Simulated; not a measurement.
# NiCl2: converged, but where?

The cell (6 atoms) is NiCl2 in the coordinates of a database entry, unrelaxed (space group C2/m, primitive cell doubled). Forces or pressure are large there, so the entry is far from the computed equilibrium and may be faulty or of a sample under other conditions, or the chosen U doesn't suit it. Source: COD entry 5910127; the sample's temperature and pressure aren't taken into account, and it need not be the stable phase.

All numbers below come from DFT, PBEsol+U, PAW, plane waves, scalar-relativistic.

```yaml
crystal:
  lattice:
    - [3.04036178, -1.77176442, 0.0]
    - [6.08072356, 3.54352883, 0.0]
    - [-2.03642156, 0.0, 5.78185684]
  atoms:
    - { symbol: Ni, position: [0.0, 0.0, 0.0], spin: 2.0 }
    - { symbol: Ni, position: [0.0, 0.5, 0.0] }
    - { symbol: Cl, position: [0.25, 0.125, 0.75] }
    - { symbol: Cl, position: [0.25, 0.625, 0.75] }
    - { symbol: Cl, position: [0.75, 0.375, 0.25] }
    - { symbol: Cl, position: [0.75, 0.875, 0.25] }
magnetization:
  spin_polarized: true
hamiltonian:
  xc: pbesol
  pseudopotentials: { kind: paw }
  hubbard: { sites: [{ species: Ni, l: d, u_eff: 6.2 }] }
basis:
  ecutwfc: 420
kpoints:
  mp_grid: { grid: [6, 3, 4] }
scf:
  occupations: { method: gaussian, width: 0.05 }
  lower_state_search: "off"
output:
  forces: true
  stress: true
```

Command:
```sh
dft run input.yaml --threads 2 --pin off --max-ram 5120MiB --backend cpu --events-out ev --progress --plain --runs-dir out
```

Time: 22 s on 2 threads of Arm Neoverse V2 (shared host), peak memory 0.65 GiB.

The end of the output:

```
SCF converged after 20 iterations
Magnetization: 0.0000 μB (32.0000 up, 32.0000 down)
Absolute magnetization: 3.8415 μB (∫|ρ↑−ρ↓|, with the PAW one-centre terms)
Spin contamination: 2.0025 ħ² per cell (⟨S²⟩ above its minimum at these occupations)
Per-site moments (μB) at R_I (Å): [(1.7036, 1.0277), (-1.7035, 1.0277), (0.0400, 1.0277), (-0.0400, 1.0277), (-0.0400, 1.0277), (0.0400, 1.0277)]
Free energy (F): -15853.806993 eV
Harris-Foulkes:  -15853.806993 eV  (|F-HF|=6.99e-8)
Internal energy: -15853.806993 eV  (E = F + TS)
E sigma→0 (E₀):  -15853.806993 eV
Fermi energy:    5.481192 eV
--- Forces (eV/Å), atoms counted from 1 ---
  atom   1  Ni     0.00000000     0.00000000     0.00000000
  atom   2  Ni     0.00000000     0.00000000     0.00000000
  atom   3  Cl    -0.00724121    -0.00122678     1.14292502
  atom   4  Cl    -0.00728766    -0.00127241     1.14286822
  atom   5  Cl     0.00728766     0.00127241    -1.14286822
  atom   6  Cl     0.00724121     0.00122678    -1.14292502
--- Stress (GPa, compression-positive) ---
       -4.813413       0.000572       0.087569
        0.000505      -5.339331       0.009661
        0.087528       0.009604      -6.753864
  P = ⅓ Tr σ = -5.6355 GPa (-56.355 kbar)
```

A static U favours moments and orbital order; the result depends on U and need not be the measured state.

Site moments are taken inside atomic spheres and don't add up to the total.

Eigenvalues of the Hubbard occupation matrices: Ni1 up 1.00 1.00 1.00 1.00 1.00, down 0.16 0.16 1.00 1.00 1.00; Ni2 up 0.16 0.16 1.00 1.00 1.00, down 1.00 1.00 1.00 1.00 1.00.

Q: Has the SCF ended in the lowest solution? If not, by how much is it too high?

A: No. A state 1.7 meV/atom (0.010 eV per cell) lower exists in this cell: ferromagnetic, site moments Ni1 1.70, Ni2 1.70 μB, total 4.00 μB per cell, a gap of 2.68 eV on the k-mesh. It was reached from: parallel moments, default search for lower states [Ni1 2.00, Ni2 2.00 μB]; usual moments times 1.4, signs ++, plain SCF [Ni1 2.80, Ni2 2.80 μB]. Its occupation eigenvalues are Ni1 up 1.00 1.00 1.00 1.00 1.00, down 0.16 0.16 1.00 1.00 1.00; Ni2 up 1.00 1.00 1.00 1.00 1.00, down 0.16 0.16 1.00 1.00 1.00. Signs that this run gave and the runs to the lower state didn't: a notice that the order of the start wasn't kept. States within about 5 meV/atom are too close for this mesh, smearing and search to settle their order. This multiple of the primitive cell fits some opposed orders; other multiples fit others. Only collinear orders within this cell were tried; the true ground state may need a larger cell.
